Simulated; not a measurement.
Input and command of a calculation (plane waves; scalar-relativistic PAW potentials unless the input names others):

```yaml
crystal:
  lattice:
    - [3.1110021516, 0.0, 0.0]
    - [-1.5555010758, 2.6942068945, 0.0]
    - [0.0, 0.0, 4.978]
  atoms:
    - { symbol: Al, position: [0.3333333333, 0.6666666667, -0.0052142702] }
    - { symbol: Al, position: [0.6666666667, 0.3333333333, 0.4947857298] }
    - { symbol: "N", position: [0.3333333333, 0.6666666667, 0.3950441945] }
    - { symbol: "N", position: [0.6666666667, 0.3333333333, 0.8950441945] }
basis:
  ecutwfc: 420
kpoints:
  mp_grid: { grid: [12, 12, 6] }
hamiltonian:
  xc: pbe
scf:
  occupations: { method: gaussian, width: 0.05 }
  mixing: { algorithm: anderson, beta: 0.001, ndim: 1 }
  max_iter: 80
output:
  forces: true
  eigenvalues: true
  stress: true
```

```bash
dft run input.yaml --threads 2 --pin off --max-ram 5120MiB --backend cpu --events-out ev --progress --plain --runs-dir out
```

Abridged log:
```
Basis set: ecut = 420 eV, 809 PW (Γ), exchange–correlation on 48×48×72 points (8 copies of the dense FFT grid, shifted against one another)
Bands: 12, of which v1, the nominal top of the filled ones, is band 8 counted from 1 (7 counted from 0)
Symmetry: 12 space group operations
k-points: 76 of 864 (time reversal used)
SCF iter   1: F=—  HF=-1848.409385 eV  |F-HF|=—  |Δ(HF+E_count)|=         —  Δρ=8.86e-4  dr2=1.47e-4  ethr=1.77e-3  ⟨swp⟩=5.5  Hψ=5914  notcnv=0
SCF iter   2: F=—  HF=-1848.409480 eV  |F-HF|=—  |Δ(HF+E_count)|=   9.49e-5  Δρ=8.78e-4  dr2=1.45e-4  ethr=9.17e-7  ⟨swp⟩=2.1  Hψ=1952  notcnv=0
SCF iter   3: F=—  HF=-1848.409481 eV  |F-HF|=—  |Δ(HF+E_count)|=   7.20e-7  Δρ=8.77e-4  dr2=1.44e-4  ethr=9.05e-7  ⟨swp⟩=1.0  Hψ=912  notcnv=0
SCF iter   4: F=—  HF=-1848.409482 eV  |F-HF|=—  |Δ(HF+E_count)|=   1.03e-6  Δρ=8.76e-4  dr2=1.44e-4  ethr=9.02e-7  ⟨swp⟩=1.0  Hψ=912  notcnv=0
SCF iter   5: F=—  HF=-1848.409483 eV  |F-HF|=—  |Δ(HF+E_count)|=   1.27e-6  Δρ=8.75e-4  dr2=1.43e-4  ethr=8.99e-7  ⟨swp⟩=1.0  Hψ=912  notcnv=0
SCF iter   6: F=—  HF=-1848.409484 eV  |F-HF|=—  |Δ(HF+E_count)|=   9.05e-7  Δρ=8.74e-4  dr2=1.43e-4  ethr=8.97e-7  ⟨swp⟩=1.0  Hψ=912  notcnv=0
SCF iter   7: F=—  HF=-1848.409485 eV  |F-HF|=—  |Δ(HF+E_count)|=   1.29e-6  Δρ=8.73e-4  dr2=1.43e-4  ethr=8.94e-7  ⟨swp⟩=1.0  Hψ=912  notcnv=0
SCF iter   8: F=—  HF=-1848.409486 eV  |F-HF|=—  |Δ(HF+E_count)|=   7.80e-7  Δρ=8.72e-4  dr2=1.42e-4  ethr=8.92e-7  ⟨swp⟩=1.0  Hψ=912  notcnv=0
   ...
SCF iter  28: F=—  HF=-1848.409493 eV  |F-HF|=—  |Δ(HF+E_count)|=   8.84e-7  Δρ=8.53e-4  dr2=1.35e-4  ethr=8.44e-7  ⟨swp⟩=1.0  Hψ=912  notcnv=0
SCF iter  29: F=—  HF=-1848.409494 eV  |F-HF|=—  |Δ(HF+E_count)|=   1.10e-6  Δρ=8.52e-4  dr2=1.34e-4  ethr=8.42e-7  ⟨swp⟩=1.0  Hψ=912  notcnv=0
SCF iter  30: F=—  HF=-1848.409495 eV  |F-HF|=—  |Δ(HF+E_count)|=   8.73e-7  Δρ=8.51e-4  dr2=1.34e-4  ethr=8.40e-7  ⟨swp⟩=1.0  Hψ=912  notcnv=0
SCF iter  31: F=—  HF=-1848.409302 eV  |F-HF|=—  |Δ(HF+E_count)|=   1.93e-4  Δρ=8.50e-4  dr2=1.34e-4  ethr=8.37e-7  ⟨swp⟩=1.0  Hψ=2128  notcnv=0
Mixer restart at iter 31: flushing history
iteration 31: the SCF's residuals had fallen too slowly under its mixing. It goes on by minimising its free energy, and can end on another state than longer mixing would; under `scf.algorithm: density_mixing` no SCF does so, but by `scf.convergence.dm_fallback`
SCF iter  32: F=—  HF=-1848.409615 eV  |F-HF|=—  |Δ(HF+E_count)|=   3.12e-4  Δρ=2.15e-4  dr2=1.60e-5  ethr=8.36e-7  ⟨swp⟩=2.1  Hψ=8121  notcnv=0
SCF iter  33: F=—  HF=-1848.409611 eV  |F-HF|=—  |Δ(HF+E_count)|=   3.85e-6  Δρ=5.84e-5  dr2=1.06e-6  ethr=9.98e-8  ⟨swp⟩=1.5  Hψ=3149  notcnv=0
SCF iter  34: F=-1848.409611 eV  HF=-1848.409611 eV  |F-HF|=1.67e-9  |Δ(HF+E_count)|=   2.98e-7  Δρ=2.68e-6  dr2=2.82e-9  ethr=6.25e-10  ⟨swp⟩=3.0  Hψ=3283  notcnv=0
SCF iter  35: F=-1848.409611 eV  HF=-1848.409611 eV  |F-HF|=1.67e-9  |Δ(HF+E_count)|=  7.28e-12  Δρ=2.68e-6  dr2=2.82e-9  ethr=1.76e-11  ⟨swp⟩=1.7  Hψ=3203  notcnv=0
SCF 1 converged in 35 iterations: F = -1848.409611 eV  dr2 = 2.82e-9
SCF converged after 35 iterations
Free energy (F): -1848.409611 eV
Harris-Foulkes:  -1848.409611 eV  (|F-HF|=1.67e-9)
Internal energy: -1848.409611 eV  (E = F + TS)
E sigma→0 (E₀):  -1848.409611 eV
Fermi energy:    9.413966 eV
--- Forces (eV/Å), atoms counted from 1 ---
  atom   1  Al     0.00000000     0.00000000     0.87758274
  atom   2  Al     0.00000000     0.00000000     0.87758274
  atom   3  N      0.00000000     0.00000000    -0.87755782
  atom   4  N      0.00000000     0.00000000    -0.87755782
--- Stress (GPa, compression-positive) ---
        8.062968       0.000000       0.000000
        0.000000       8.062968       0.000000
        0.000000       0.000000      -2.462607
  P = ⅓ Tr σ = 4.5544 GPa (45.544 kbar)
```

One setting here is unusual or wrong in general: mixing far too weak (scf.mixing: not typed → {"algorithm": "anderson", "beta": 0.001, "ndim": 1}). For this cell it did little harm to the result: the run converged in 35 SCF iterations (reference: 6) with an energy at zero smearing within 0.01 meV/atom of the reference's, pressure 4.55 GPa, largest force 0.878 eV/Å, gap on the mesh 3.91 eV. A reference run from the same start on usual settings converged with pressure 4.55 GPa, largest force 0.878 eV/Å, gap on the mesh 3.91 eV.

It took 14 s on 2 threads of Intel(R) Xeon(R) Processor @ 2.50GHz (Skylake/Cascade Lake), with other jobs on the host, peak memory 0.4 GiB.